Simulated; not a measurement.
**Computed properties of TiNi**

```yaml
crystal:
  lattice:
    - [2.88400, 0.00000, 0.00000]
    - [0.00000, 4.11000, 0.00000]
    - [-0.65731, 0.00000, 4.61846]
  atoms:
    - { symbol: Ti, position: [0.43900, 0.75000, 0.73300] }
    - { symbol: Ti, position: [0.56100, 0.25000, 0.26700] }
    - { symbol: Ni, position: [0.03400, 0.75000, 0.17000] }
    - { symbol: Ni, position: [0.96600, 0.25000, 0.83000] }
```

Atoms are numbered in the order listed.

Conventional cell: a = 2.884 Å, b = 4.110 Å, c = 4.665 Å, α = 90.00°, β = 98.10°, γ = 90.00°. Ti (atom 1) is surrounded by 7 Ni at 2.47 to 2.72 Å. Ni (atom 3) has 7 Ti at 2.47 to 2.72 Å and 2 Ni at 2.59 Å as nearest neighbours.

The cell is COD entry 1523323, as deposited and not checked against the literature; nothing was relaxed.

Levels of theory: DFT, PBE, all-electron LAPW, scalar-relativistic; DFT, PBE, PAW with the program's default frozen-core files, scalar-relativistic.

For LAPW: a Γ-centred 13×9×8 k mesh, Fermi–Dirac smearing of 0.05 eV, basis error target 1 meV/atom, spin-polarised from start moments Ni3 1.5, Ni4 1.5 μB (the moments died away, and the run ended non-magnetic). PAW takes a cutoff of 420 eV at this cell. The runs share mesh, smearing and spin set-up. Values come from LAPW unless marked.

| Property | Result |
| --- | --- |
| Density of states at the Fermi level (0.2 eV bin) | 2.69 states/eV per cell |
| Löwdin charges (with 0.69 e of the cell spilling out of the atomic basis, so their sizes and signs hang on that basis) | Ti1 0.09, Ni3 0.26 e |
| Band gap | none: bands cross the Fermi level, a metal |
| Largest force | 0.0300 Ry/bohr on Ti1 |
| Pressure at this cell | 27.1 kbar |
| Volume per atom | 13.69 Å³ |

Task: Stress xx, yy, zz (compression positive): what does the calculation give?

Result: 4.04, 1.46, 2.62 GPa.

Task: Predict this quantity. Bader charges (from the PAW run).

Result: Ti1 +1.21, Ni3 -1.21 e.

Timing: of two timed runs behind this (inputs of 4 atoms), the shorter took 2.3 min of wall time and the longer 9.6 min, on one thread of Arm Neoverse V2. Launch command: `dft run input.yaml --threads 1 --pin off --max-ram 6144MiB --backend cpu --events-out ev --progress --plain --runs-dir out`. The hosts were shared, and the program was a development build.
